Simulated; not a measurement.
Crystal: TiZn3.

```
CELL_PARAMETERS angstrom
3.88083 0.00000 0.00000
0.00000 3.88083 0.00000
0.00000 0.00000 3.88083
ATOMIC_POSITIONS crystal
Zn 0.50000 0.00000 0.50000
Zn 0.50000 0.50000 0.00000
Zn 0.00000 0.50000 0.50000
Ti 0.00000 0.00000 0.00000
```

The cell comes from a database or a generator and needn't be the stable form of this composition.

* Program: an electronic-structure code
* Task: relaxation of cell and atoms
* Functional: PBE
* Potentials or basis: built-in PAW
* Cutoff: 420 eV (not typed: the program's choice for these potentials)
* k mesh: 7 × 7 × 7
* Occupations: fermi-dirac, width 0.05 eV
* Spin: no spin polarisation

At the start: volume 14.61 Å³/atom.

Where does the relaxation end?

It ends after 4 steps and the volume is 15.08 Å³/atom (+3.2 %); space group Pm-3m (No. 221, to 0.05 Å).

The path:
```csv
step,energy change (eV),largest force (eV/Å),volume (Å³)
1,0.0000,0.0000,58.45
2,-0.0179,0.0000,60.27
3,-0.0179,0.0000,60.30
4,-0.0189,0.0000,60.30
```

Final structure:
```
Zn Ti
1.0
     3.92146    0.00000    0.00000
     0.00000    3.92146    0.00000
     0.00000    0.00000    3.92146
Zn Ti
3 1
Cartesian
  1.9607 0.0000 1.9607
  1.9607 1.9607 0.0000
  0.0000 1.9607 1.9607
  0.0000 0.0000 0.0000
```

Caveat: the plane-wave basis is chosen anew once the cell has moved, so the energies of steps on either side of that aren't comparable.

Run time: the PBE cell relaxation behind this (4 atoms in its input) took 4.3 s on 2 threads of Arm Neoverse V2, with a peak memory of 0.36 GiB. Command: `dft run input.yaml --threads 2 --pin off --max-ram 5632MiB --backend cpu --events-out ev --progress --plain --runs-dir out`. The host was shared, so the time is rough. The program was a development build.
